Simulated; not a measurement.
**A strain series on BaO (Fm-3m): isotropic on every length**

A 2-atom cell of BaO started from a crystallographic database, relaxed with r2SCAN, then strained (isotropic on every length; changes of length per length, axes as in the cell below) with the atoms relaxed again within the symmetry that is left. The symmetry is Fm-3m (No. 225, cubic); conventional cell a = 5.544 Å, 21.30 Å³ an atom. Ba has 6 O at 2.77 Å; O has 6 Ba at 2.77 Å. (Simulation; spin polarisation is off.)

```
CELL_PARAMETERS angstrom
0.00000 2.77194 2.77194
2.77194 0.00000 2.77194
2.77194 2.77194 0.00000
ATOMIC_POSITIONS crystal
Ba 0.00000 0.00000 0.00000
O 0.50000 0.50000 0.50000
```

Gaps are the least over each mesh (PBE 8×8×8, r2SCAN 8×8×8, HSE06 6×6×6 when unstrained) and the special points, which keep their unstrained names; stress is the change from the unstrained cell, compression positive.

```tsv
strain (%)	gap, PBE (eV)	gap, r2SCAN (eV)	gap, HSE06 (eV)	edges, HSE06	mean stress, r2SCAN (GPa)	energy rise, r2SCAN (meV/atom)
-5.29	1.356	1.677	2.605	X	+17.90	154.2
-4.88	1.424	1.745	2.676	X	+16.00	129.2
-2.68	1.745	2.069	3.009	X	+7.44	35.9
0.0	2.050	2.376	3.322	X	0.00	0.0
```

**Question.** Estimate the row for a strain of -1.14 %.

**Answer.**
```tsv
strain (%)	gap, PBE (eV)	gap, r2SCAN (eV)	gap, HSE06 (eV)	edges, HSE06	mean stress, r2SCAN (GPa)	energy rise, r2SCAN (meV/atom)
-1.14	1.931	2.256	3.200	X	+2.82	6.2
```

The runs are scalar-relativistic, without spin-orbit coupling.

The meshes of the hybrids are coarse, so their gaps aren't converged to the digits shown.

Wall times with 2 atoms in the input: PBE single point (5 runs), 0.58 to 3.4 s each; r2SCAN single point (5 runs), 1.2 to 4.8 s each; HSE06 single point (5 runs), 22 s to 1.7 min each. They ran on 4 threads of various Arm Neoverse and Intel Xeon processors. Launch command: `dft run input.yaml --threads 4 --pin off --max-ram 5529MiB --backend cpu --events-out ev --progress --plain --runs-dir out`. Each time covers all that its run computed. The hosts were shared, so the times are rough. The program was a development build.
